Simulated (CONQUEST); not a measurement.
PtSe2 (Sudovikovite):

```xyz
6
Lattice="3.7240 0.0000 0.0000 0.0000 5.0620 0.0000 0.0000 0.0000 6.4502" Properties=species:S:1:pos:R:3 pbc="T T T"
Pt    0.0000    0.0000    0.0000
Pt    1.8620    0.0000    3.2251
Se    0.0000    3.7965    2.1501
Se    1.8620    3.7965    5.3751
Se    0.0000    1.2655    4.3001
Se    1.8620    1.2655    1.0750
```

- Program: CONQUEST 1.3
- Task: single point
- Functional: PBEsol
- Potentials or basis: PseudoDojo NC PBEsol, DZP, grid cutoff 120 Ha
- k mesh: 7 × 5 × 4
- Occupations: fermi-dirac, width 0.05 eV
- Spin: no spin polarisation

On this cell: pressure 5.8 GPa; largest force 0.889 eV/Å; band gap on the k mesh none (metal or under the smearing width).

The same run follows on a disturbed copy (atoms moved at random, drawn with an rms of 0.05 Å):

```
Pt Se
1.0
     3.72400    0.00000    0.00000
     0.00000    5.06200    0.00000
     0.00000    0.00000    6.45016
Pt Se
2 4
Direct
  0.01696 0.00660 0.00567
  0.51696 0.00660 0.50567
  0.00617 0.74000 0.32517
  0.50617 0.74000 0.82517
  0.48894 0.24631 0.16619
  0.98894 0.24631 0.66619
```

Q: What changes?

A: The energy (extrapolated to zero smearing) moves by +39.8 meV/atom; pressure 5.7 GPa; largest force 2.209 eV/Å; band gap on the k mesh none (metal or under the smearing width).

Forces on the atoms (eV/Å):
```
Pt  -1.384 -1.222 -1.213
Pt  -1.384 -1.222 -1.213
Se   0.247 -0.196  0.753
Se   0.247 -0.196  0.753
Se   1.155  1.411  0.485
Se   1.155  1.411  0.485
```

Stress tensor (GPa, compression positive):
```
 6.09  2.77  1.73
 2.77  4.21 -0.88
 1.73 -0.88  6.73
```

Caveats: the box holds several primitive cells, so bands are folded and the points are those of the box's own zone; the basis of atomic orbitals isn't converged, which shifts pressures, moduli and gaps.

Time and hardware: of two timed runs behind this (PBEsol single point), the shorter needed 55 s of wall time and the longer 56 s, on one thread of AMD EPYC 9R45 (Zen 5). Launch command: `OMP_NUM_THREADS=1 Conquest`. The hosts were shared, so the times are rough.
